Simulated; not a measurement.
Co: the effect of functional

Crystal: Co.

```
Co
1.0
     2.50384    0.00000    0.00000
    -1.25192    2.16839    0.00000
     0.00000    0.00000    4.09020
Co
2
Direct
  0.33333 0.66667 0.74014
  0.66667 0.33333 0.25986
```

This isn't the form of Co at room conditions, which is hcp.

The cell isn't the ideal one: volume scaled by 1.02.

Alike in all runs:

```yaml
Program: an electronic-structure code
Task: single point
Potentials_or_basis: all-electron LAPW, scalar-relativistic
Cutoff: 323 eV (chosen from the basis error)
Basis_error_allowed: 0.001 eV/atom
k_mesh: 12 × 12 × 7
Occupations: fermi-dirac, width 0.05 eV
Spin: collinear spin, ferromagnetic start
Starting_moments: "[2.0, 2.0] μB"
```

```tsv
functional	pressure (GPa)	moment (μB)	largest force (eV/Å)
LDA	?	?	?
PBEsol	-13.0	3.30	0.38
r2SCAN	-7.2	3.60	0.11
```

Problem. What does the run with functional LDA give?

Solution. Pressure -21.1 GPa; moment 3.22 μB; largest force 0.34 eV/Å.

Time and hardware: 3 timed runs behind this (inputs of 2 atoms) needed 30 to 80 s of wall time each, on 2 threads of Intel Xeon Platinum 8375C (Ice Lake). The hosts were shared, so the times are rough. The program was a development build.
